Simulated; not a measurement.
## AlGaN₂: Si on an Al site

All numbers below come from DFT PBE, scalar-relativistic, plane waves, PAW. Settings: 420 eV cutoff, 3×3×3 k-mesh, Gaussian smearing of 0.01 eV, collinear spin in charge 0 alone.

Host crystal, relaxed:

```cif
data_structure
_symmetry_space_group_name_H-M 'P 1'
_symmetry_Int_Tables_number 1
_cell_length_a 3.1683
_cell_length_b 3.1683
_cell_length_c 4.4631
_cell_angle_alpha 90.000
_cell_angle_beta 90.000
_cell_angle_gamma 90.000
_cell_volume 44.80
loop_
_atom_site_label
_atom_site_type_symbol
_atom_site_fract_x
_atom_site_fract_y
_atom_site_fract_z
_atom_site_occupancy
Al1 Al 0.50000 0.50000 0.50000 1
Ga1 Ga 0.00000 0.00000 0.00000 1
N1 N 0.50000 0.00000 0.73827 1
N2 N 0.00000 0.50000 0.26173 1
```

Supercell of 16 atoms, rows in host cell vectors: 1 1 -1; -1 1 1; 1 -1 1. Atoms relax at the host's cell, keeping the symmetry that the supercell leaves at the site. The cell is small, so energies carry finite-size errors of tenths of an eV. The host's Kohn–Sham gap is 2.65 eV.

Defect: Si on an Al site, charge 0.

Command:

```bash
dft run input.yaml --threads 4 --pin off --max-ram 8192MiB --backend cpu --events-out ev --progress --plain --runs-dir out
```

The input:

```yaml
crystal:
  lattice:
    - [3.1682734786, 3.1682734786, -4.4631407452]
    - [-3.1682734786, 3.1682734786, 4.4631407452]
    - [3.1682734786, -3.1682734786, 4.4631407452]
  atoms:
    - { symbol: Si, position: [0.5, 0.5, 0.5], spin: 0.2 }
    - { symbol: Al, position: [0.5, 0.0, 0.0] }
    - { symbol: Al, position: [0.0, 0.0, 0.5] }
    - { symbol: Al, position: [0.0, 0.5, 0.0] }
    - { symbol: Ga, position: [0.5, 0.5, 0.0] }
    - { symbol: Ga, position: [0.5, 0.0, 0.5] }
    - { symbol: Ga, position: [0.0, 0.0, 0.0] }
    - { symbol: Ga, position: [0.0, 0.5, 0.5] }
    - { symbol: "N", position: [0.25, 0.3691374583, 0.6191374583], spin: 0.2 }
    - { symbol: "N", position: [0.25, 0.8691374583, 0.1191374583] }
    - { symbol: "N", position: [0.75, 0.8691374583, 0.6191374583], spin: 0.2 }
    - { symbol: "N", position: [0.75, 0.3691374583, 0.1191374583] }
    - { symbol: "N", position: [0.75, 0.3808625417, 0.6308625417], spin: 0.2 }
    - { symbol: "N", position: [0.75, 0.8808625417, 0.1308625417] }
    - { symbol: "N", position: [0.25, 0.8808625417, 0.6308625417] }
    - { symbol: "N", position: [0.25, 0.3808625417, 0.1308625417], spin: 0.2 }
  host:
    lattice:
      - [3.1682734786, 0.0, 0.0]
      - [0.0, 3.1682734786, 0.0]
      - [0.0, 0.0, 4.4631407452]
    atoms:
      - { symbol: Al, position: [0.5, 0.5, 0.5] }
      - { symbol: Ga, position: [0.0, 0.0, 0.0] }
      - { symbol: "N", position: [0.5, 0.0, 0.7382749166] }
      - { symbol: "N", position: [0.0, 0.5, 0.2617250834] }
basis:
  ecutwfc: 420
  xc_grid: 2
kpoints:
  mp_grid: { grid: [3, 3, 3], shift: [0.0, 0.0, 0.0] }
hamiltonian:
  xc: pbe
scf:
  occupations: { method: gaussian, width: 0.01 }
output:
  forces: true
  stress: false
  eigenvalues: true
  populations: true
  charged_corrections:
    defect_position: [0.5, 0.5, 0.5]
    epsilon: [[9.6244, 0.0, 0.0], [0.0, 9.6244, 0.0], [0.0, 0.0, 9.6691]]
magnetization:
  spin_polarized: true
relax:
  adjacent_minimum: "off"
  f_tol: 0.025
  max_steps: 45
```

From the output:

```
Warning: RAYON_NUM_THREADS=4 ignored (pool sized by the plan → 4); use --threads N
Crystal: 16 atoms, lattice volume = 179.203 Å³
Basis set: ecut = 420 eV, 3495 PW (Γ), exchange–correlation on 90×90×90 points (8 copies of the dense FFT grid, shifted against one another)
Bands: 69, of which v1, the nominal top of the filled ones, is band 53 counted from 1 (52 counted from 0)
Symmetry: 8 space group operations
Space group: I-4m2 (ITA 119), of the structure as read, at distance tolerance 5.6e-5 Å
k-points: 6 of 27 (time reversal used)
relax step   1: F+E_penalty+E_count = -20463.99310762 eV  Δ(F+E_penalty+E_count) = +0.000e0 eV  max|allowed force component| = 1.368e0 eV/Å  Δτ_max = 0.0000 Å
relax step   2: F+E_penalty+E_count = -20464.21413364 eV  Δ(F+E_penalty+E_count) = -2.210e-1 eV  max|allowed force component| = 9.802e-1 eV/Å  Δτ_max = 0.0340 Å
relax step   3: F+E_penalty+E_count = -20464.35683644 eV  Δ(F+E_penalty+E_count) = -1.427e-1 eV  max|allowed force component| = 4.646e-1 eV/Å  Δτ_max = 0.0897 Å
relax step   4: F+E_penalty+E_count = -20464.38339425 eV  Δ(F+E_penalty+E_count) = -2.656e-2 eV  max|allowed force component| = 1.786e-2 eV/Å  Δτ_max = 0.0243 Å
relax step   5: F+E_penalty+E_count = -20464.38339564 eV  Δ(F+E_penalty+E_count) = -1.385e-6 eV  max|allowed force component| = 1.802e-2 eV/Å  Δτ_max = 0.0000 Å
SCF converged after 4 iterations
Free energy (F): -20464.383396 eV
E sigma→0 (E₀):  -20464.383229 eV
Fermi energy:    12.220031 eV
```

The relaxation gained 0.39 eV in 5 steps. It took 31 s on 4 threads of Arm Neoverse V1, on a shared host, peak memory 0.65 GiB.